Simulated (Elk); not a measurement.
**Band structure of LaAs**

```xyz
2
Lattice="0.0000 3.0991 3.0991 3.0991 0.0000 3.0991 3.0991 3.0991 0.0000" Properties=species:S:1:pos:R:3 pbc="T T T"
La    0.0000    0.0000    0.0000
As    3.0991    3.0991    3.0991
```

Atoms are numbered in the order listed.

Structure from Materials Project entry mp-708 (possibly hypothetical), not relaxed further.

No spin–orbit coupling, which matters for the heavy atoms here.

The calculation used Elk 11.2.3 with local patches, DFT, PBE, all-electron APW+lo, Dirac cores, scalar-relativistic bands.

Sampling and basis: a Γ-centred 8×8×8 k mesh, Fermi–Dirac smearing of 0.0816 eV, R·Kmax = 8 on the mean sphere radius, lmax = 10, no spin polarisation; local orbitals for empty d or f shells were added to the species files; no run of a second program bears this one out, and levels, gaps and moments can depend on Elk's basis and start.

Points in fractions of the reciprocal vectors of this cell: Γ (0, 0, 0), X (0.5, 0, 0.5), U (0.625, 0.25, 0.625), K (0.375, 0.375, 0.75), L (0.5, 0.5, 0.5), W (0.5, 0.25, 0.75). The path joins them by straight lines in the order Γ–X–U–K–Γ–L–W–X; legs that retrace an earlier one aren't tabulated. Energies are in eV from the Fermi level.

Question: List the levels at L between -14 and 8 eV.

Answer: -8.62, -3.14, -1.70 (×2), 2.16, 2.39 (×2), 2.63 (×2), 2.69, 2.75, 4.04 (×2), 4.41, 4.98.

Question: List the levels at W between -14 and 8 eV.

Answer: -9.17, -1.74, -1.18 (×2), 1.98 (×2), 2.55 (×2), 2.61, 2.67, 2.71, 3.65 (×2), 4.86, 4.93, 4.96.

Question: List the levels at Γ between -14 and 8 eV.

Answer: -9.86, 0.06 (×3), 1.62 (×3), 2.27, 2.47 (×2), 2.74 (×3), 3.42, 3.47 (×3).

Question: What is the band gap?

Answer: None at this level of theory (metallic, semimetallic, or a small gap that the functional closes).

The Elk run behind this (2 atoms in its input) needed 68 s on one thread of Arm Neoverse V1. Launch command: `OMP_NUM_THREADS=1 elk`. The host was shared with other jobs.
